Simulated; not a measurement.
## InGaAs2: checking dH/dP = V

The calculation used an electronic-structure code, DFT PBE, scalar-relativistic, plane waves, PAW. (420 eV cutoff, 10×10×8 k-mesh, Gaussian smearing of 0.10 eV, no spin polarisation)

Starting point, cell and atoms relaxed:

```xyz
4
Lattice="4.2091 0.0000 0.0000 0.0000 4.2091 0.0000 0.0000 0.0000 5.9997" Properties=species:S:1:pos:R:3 pbc="T T T"
In    0.0000    0.0000    2.9999
Ga    2.1045    2.1045    0.0000
As    2.1045    0.0000    4.6154
As    0.0000    2.1045    1.3843
```

Cell and atoms were relaxed at each target pressure within the start's symmetry (P-4m2), at zero temperature; other phases can be more stable under pressure. H = E + PV with P the target; E is the free energy at the smearing used, whose derivative the pressure is, per atom and counted from zero pressure. The mesh named is that at zero pressure; some other pressures ran on another.

| P (GPa) | V (Å³/atom) | E − E0 (meV) | H − H0 (meV) |
| --- | --- | --- | --- |
| 0 | 26.573 | 0.0 | 0.0 |
| 2 | 25.674 | 5.4 | 325.9 |
| 5 | 24.584 | 28.8 | 796.0 |
| 10 | 23.198 | 92.5 | 1540.4 |
| 20 | 21.279 | 267.8 | 2924.1 |
| 40 | 18.915 | 697.5 | 5419.8 |

Thermodynamics gives dH/dP = V along a relaxed path. Integrate V over P by the trapezoid rule and compare with the computed enthalpies.

With 1 eV/Å³ = 160.22 GPa, each step adds the mean volume times ΔP / 160.22:
```tsv
P (GPa)	∫V dP (meV)	H − H0 (meV)	difference (meV)
2	326.1	325.9	0.2
5	796.6	796.0	0.6
10	1542.2	1540.4	1.8
20	2930.2	2924.1	6.1
40	5439.0	5419.8	19.2
```

V(P) curves upward, so the trapezoid rule runs high; integrating a smooth curve through the same points puts that excess at about 19.0 meV at 40 GPa, against the 19.2 meV found.

At 40 GPa, how much of the enthalpy change is stored energy and how much is the PV term?

E rises by 697 meV/atom and PV is 40 × 18.915 / 160.22 = 4722 meV/atom, so PV makes 87 % of ΔH. So between rival structures at high pressure a small difference in volume can outweigh the difference in energy: 1 % of this volume is worth 47.2 meV/atom at this pressure.

What bulk modulus do the lowest pressures give?

From the pressures that the runs reached, -2.00 GPa (27.689 Å³) and 2.00 GPa (25.674 Å³), B = −ΔP/Δln V = 4.00 / 0.0756 = 53 GPa, a mean over that range.

Cost: 10 of the runs behind this (inputs of 4 atoms) needed 64 s to 4.3 min of wall time each (median 2.9 min), on one thread of Arm Neoverse V1 or Intel Xeon 6975P-C (Granite Rapids). Among them: PBE cell relaxation, 80 s. Launch command: `dft run input.yaml --threads 1 --pin off --max-ram 2560MiB --backend cpu --events-out ev --progress --plain --runs-dir out`. The hosts were shared, so the times are rough. The program was a development build.
